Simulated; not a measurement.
# Li3Sb (Fm-3m): equation of state

The task here is to estimate one member of a computed series from the others.

Method: DFT PBE, scalar-relativistic, plane waves, PAW.

2 further runs of the same task are left out: 2 that didn't finish.

## The system as given

The structure is cubic, space group Fm-3m (No. 225). The conventional cell has a = 6.550 Å, b = 6.550 Å, c = 6.550 Å, α = 90.00°, β = 90.00°, γ = 90.00°. Around Li (site symmetry m-3m) lie 8 Li at 2.84 Å. Li (site symmetry -43m) has 4 Li at 2.84 Å and 4 Sb at 2.84 Å as nearest neighbours. Sb (site symmetry m-3m) is surrounded by 8 Li at 2.84 Å.

Coordinates:

```cif
data_structure
_symmetry_space_group_name_H-M 'P 1'
_symmetry_Int_Tables_number 1
_cell_length_a 4.6316
_cell_length_b 4.6316
_cell_length_c 4.6316
_cell_angle_alpha 60.000
_cell_angle_beta 60.000
_cell_angle_gamma 60.000
_cell_volume 70.26
loop_
_atom_site_label
_atom_site_type_symbol
_atom_site_fract_x
_atom_site_fract_y
_atom_site_fract_z
_atom_site_occupancy
Li1 Li 0.50000 0.50000 0.50000 1
Li2 Li 0.25000 0.25000 0.25000 1
Li3 Li 0.75000 0.75000 0.75000 1
Sb1 Sb 0.00000 0.00000 0.00000 1
```

An earlier run at PBE left this cell at 17.564 Å³/atom and 0.00 GPa (10×10×10 mesh).

Volume factors to run: 0.980, 1.020, 0.960, 1.040.

The first run:

The input, input.yaml:

```yaml
crystal:
  lattice:
    - [0.0, 3.2530681706, 3.2530681706]
    - [3.2530681706, 0.0, 3.2530681706]
    - [3.2530681706, 3.2530681706, 0.0]
  atoms:
    - { symbol: Li, position: [0.5, 0.5, 0.5] }
    - { symbol: Li, position: [0.25, 0.25, 0.25] }
    - { symbol: Li, position: [0.75, 0.75, 0.75] }
    - { symbol: Sb, position: [0.0, 0.0, 0.0] }
basis:
  ecutwfc: 420
  ecutrho_ratio: 4
kpoints:
  mp_grid: { grid: [10, 10, 10] }
hamiltonian:
  xc: pbe
scf:
  occupations: { method: gaussian, width: 0.05 }
output:
  forces: true
  stress: true
  eigenvalues: true
```

Started as:

```console
dft run input.yaml --threads 4 --pin off --max-ram 7168MiB --backend cpu --events-out ev --progress --plain --runs-dir out
```

Among the steps run: Scaling the volume by 0.980; Volume × 1.020; At 0.960 of the relaxed volume; Volume × 1.040.

One table of the session follows, with a row left open; its other results are not shown here.

It belongs to the step «Energy and pressure against volume». 

| volume (Å³/atom) | energy (meV/atom) | pressure (GPa) | gap (eV) |
| --- | --- | --- | --- |
| 16.861 | 3.03 | 1.43 | 0.74 |
| 17.213 | ? | ? | ? |
| 17.564 | 0.00 | 0.00 | 0.72 |
| 17.915 | 0.69 | -0.62 | 0.71 |
| 18.267 | 2.67 | -1.18 | 0.70 |

**Question.** Estimate the row for volume (Å³/atom) = 17.213.

Worked estimate for «energy (meV/atom)». A straight line through the neighbours (16.861, 3.03) and (17.564, 0.00) gives 3.03 + (0.00 − 3.03) × (17.213 − 16.861) / (17.564 − 16.861) = 1.51; a parabola fitted to 3 rows on both sides gives 0.78.

The run gave: energy (meV/atom): 0.73; pressure (GPa): 0.68; gap (eV): 0.73. In «energy (meV/atom)» the line misses by +0.78 and the parabola by +0.05.

Time and hardware: 5 of the runs behind this (PBE single point; inputs of 4 atoms) took 0.91 to 9.2 s of wall time each (median 1 s), on 4 threads of Arm Neoverse V2. The hosts were shared, and the program was a development build.
